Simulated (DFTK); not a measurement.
The system is TiPd.

```
Pd Ti
1.0
     2.81471    0.00000    0.00000
     0.00000    2.81471    0.00000
     0.00000    0.00000    3.86576
Pd Ti
1 1
Direct
  0.50000 0.50000 0.50000
  0.00000 0.00000 0.00000
```

The cell comes from a database or a generator and needn't be the stable form of this composition.

Base run:

* Program: DFTK 0.8.2
* Functional: LDA
* Potentials or basis: SG15 1.2 (PBE)
* Cutoff: 1225 eV
* k mesh: 7 × 7 × 6
* Occupations: fermi-dirac, width 0.05 eV
* Spin: no spin polarisation

Its results: band gap on the k mesh none (metal or under the smearing width); pressure -9.2 GPa.

Problem. After a change of settings the same cell gave: band gap on the k mesh none (metal or under the smearing width); pressure -2.6 GPa. Which change was it?
A. functional from LDA to SCAN
B. functional from LDA to TASK
C. functional from LDA to PBEsol
D. functional from LDA to r2SCAN

Solution. A.

Caveats: the potentials were made for another functional, which shifts forces and pressure.

Cost: 7 timed runs behind this (inputs of 2 atoms) took 2.1 to 19 min of wall time each (median 5.3 min), on one thread of Intel Xeon 6975P-C (Granite Rapids). The hosts were shared, so the times are rough.
